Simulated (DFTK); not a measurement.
Here is a DFTK 0.8.2 calculation.

The input run.jl:

```julia
using DFTK
using PseudoPotentialData
using Unitful, UnitfulAtomic
using LinearAlgebra, Printf
include("save.jl")
disable_threading()

# lattice vectors are the columns
lattice = austrip(1u"Å") * [  2.1534146819  -2.1534146819            0.0;
             1.2432745463   1.2432745463  -2.4865490925;
             3.5737473948   3.5737473948   3.5737473948]
symbols   = [:Sb, :Sn]
positions = [[0.5, 0.5, 0.5],
             [0.0, 0.0, 0.0]]
pseudopotentials = PseudoFamily("dojo.nc.sr.pbe.v0_4_1.standard.upf")
elements = Dict(s => ElementPsp(s, pseudopotentials) for s in unique(symbols))
atoms    = [elements[s] for s in symbols]

build_model(lattice, positions; symmetries=true) =
    model_DFT(lattice, atoms, positions;
              functionals=PBE(),
              temperature=austrip(0.05u"eV"),
              smearing=Smearing.FermiDirac(),
              symmetries)
Ecut  = 40.0  # hartree
kgrid = [8, 8, 8]
tol   = 1e-6
to_GPa = ustrip(uconvert(u"GPa", 1u"hartree/bohr^3"))

model = build_model(lattice, positions)
basis = PlaneWaveBasis(model; Ecut, kgrid)
display(basis)
scfres = self_consistent_field(basis;
                               tol,
                               nbandsalg=AdaptiveBands(model; n_bands_converge=19))
display(scfres.energies)
@printf "Fermi level: %.6f eV\n" ustrip(auconvert(u"eV", something(scfres.εF, NaN)))
forces = compute_forces_cart(scfres)
println("Forces (eV/Å)")
for (s, f) in zip(symbols, forces)
    @printf "%-3s %12.6f %12.6f %12.6f\n" s ustrip.(auconvert.(u"eV/Å", f))...
end
stress = compute_stresses_cart(scfres)
println("Stress (GPa)")
display(round.(stress * to_GPa; digits=4))
println("Levels at the first k-point (eV): ", round.(ustrip.(auconvert.(u"eV", scfres.eigenvalues[1][1:scfres.n_bands_converge])); digits=4))
save_scf!(scfres; forces, stress)
```

Potentials or basis: dojo.nc.sr.pbe.v0_4_1.standard.upf (PBE).

Launch:

```console
$ julia --threads=1 run.jl  # save.jl only writes the numbers to a file and isn't shown; printed stress counts tension as positive; times include loading and compiling
```

Task: What does it give for the band gap on the k mesh?

Result: None (metal or under the smearing width).

Task: Estimate the pressure.

Result: 1.8 GPa.

Stress tensor (GPa, compression positive):
```
2.04 0.00 0.00
0.00 2.04 0.00
0.00 0.00 1.24
```

Spin-orbit coupling is left out, which matters for the levels of Sb.

Cost: a run of the PBE single point behind this (2 atoms in its input) took 5.2 min of wall time on one thread of AMD EPYC 9R14 (Zen 4). The host was shared with other jobs, which can slow a run.
